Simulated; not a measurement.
O on a N site in AlN

All numbers below come from an electronic-structure code, DFT PBE, scalar-relativistic, plane waves, PAW. Run with 420 eV cutoff, 2×2×2 k-mesh, shifted by half a step, Gaussian smearing of 0.01 eV, collinear spin in charge 0 alone.

Host crystal, relaxed:

```
Al N
1.0
     0.00000    2.20159    2.20159
     2.20159    0.00000    2.20159
     2.20159    2.20159    0.00000
Al N
1 1
Direct
  0.00000 0.00000 0.00000
  0.75000 0.75000 0.75000
```

Supercell of 32 atoms, rows in host cell vectors: 1 1 -3; -3 1 1; 1 1 1. Atoms relax at the host's cell, keeping the symmetry that the supercell leaves at the site. The cell is small, so energies carry finite-size errors of tenths of an eV. The host's Kohn–Sham gap is 3.31 eV. Atoms are taken from and returned to the elements' standard states. Charged cells are corrected for image charges with the computed static dielectric tensor (mean 8.7) and aligned with the host's potential at far atoms (alignment terms reach 0.22 eV; the program doubts the alignment in some charges, where it is up to 0.22 eV). No band-filling term is added, and the Fermi level counts from the host's valence band top.

Defect: O on a N site at (0.750, 0.750, 0.750) of the host cell.

Question: What is the formation energy of the neutral defect?

Answer: -0.49 eV.

Question: Does the neutral defect carry a moment, and how do its surroundings relax?

Answer: It changes the cell's moment by 0.50 μB (a fraction, from partly filled bands). The nearest neighbours before are 4 Al at 1.91 Å; after relaxation the atoms near the site are 4 Al at 1.99 Å; the largest move is 0.08 Å.

Question: Charges +1, 0, -1 were computed. Which is stable where in the gap?

Answer: Among the charges computed the stable one is +1 at the valence band top and stays so across the gap. In charge 0, -1 the extra carrier would gain by moving to a band edge of the host, so it isn't bound in the gap. In charge 0, -1 the cell has partly filled bands: a level of the defect may be part filled, the carrier may sit in the host's bands, or levels may cross between the k points, so transitions that involve it are doubtful. Levels between neighbouring charges: (+1/0) 3.75 eV, (0/-1) 4.31 eV.

Run times: 7 of the runs behind this took 1.1 to 53 s of wall time each (median 7.5 s), on 1 to 4 threads of AMD EPYC 9R45 (Zen 5), where recorded. For example: PBE single point, 1.1 s on 4 threads; PBE relaxation (3 runs), 7.5 to 53 s each on 4 threads. Launch command of the longest: `dft run input.yaml --threads 4 --pin off --max-ram 6144MiB --backend cpu --events-out ev --progress --plain --runs-dir out`. The times give a sense of scale, and aren't a controlled comparison. Some machines were shared with other jobs. The program was a development build.
